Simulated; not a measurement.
BaO: the effect of functional

Crystal: BaO.

```
Ba O
1.0
     0.00000    2.75000    2.75000
     2.75000    0.00000    2.75000
     2.75000    2.75000    0.00000
Ba O
1 1
Direct
  0.00000 0.00000 0.00000
  0.50000 0.50000 0.50000
```

Alike in all runs:

```yaml
Program: an electronic-structure code
Task: single point
Potentials_or_basis: all-electron PAW datasets made for the crystal
k_mesh: 6 × 6 × 6
Occupations: fermi-dirac, width 0.05 eV
Spin: no spin polarisation
```

Problem. One run gave: gap on the mesh 1.86 eV; pressure -0.4 GPa. Which functional did it use?
A. PBEsol
B. PBE0
C. HSE06

Solution. A.

```tsv
functional	cutoff	gap on the mesh (eV)	pressure (GPa)
PBEsol	320 eV (chosen from the basis error)	1.86	-0.4
HSE06	360 eV (chosen from the basis error)	3.24	1.3
PBE0	360 eV (chosen from the basis error)	3.97	1.3
```

Caveats: spin-orbit coupling is left out, which moves the levels of the heavy elements.

A k mesh can miss the band edges.

Timing: 3 timed runs behind this (inputs of 2 atoms) took 1.9 s to 2 min of wall time each, on 1 to 2 threads of AMD EPYC 7R43 (Zen 3) or Arm Neoverse V2. The hosts were shared with other jobs. The program was a development build.
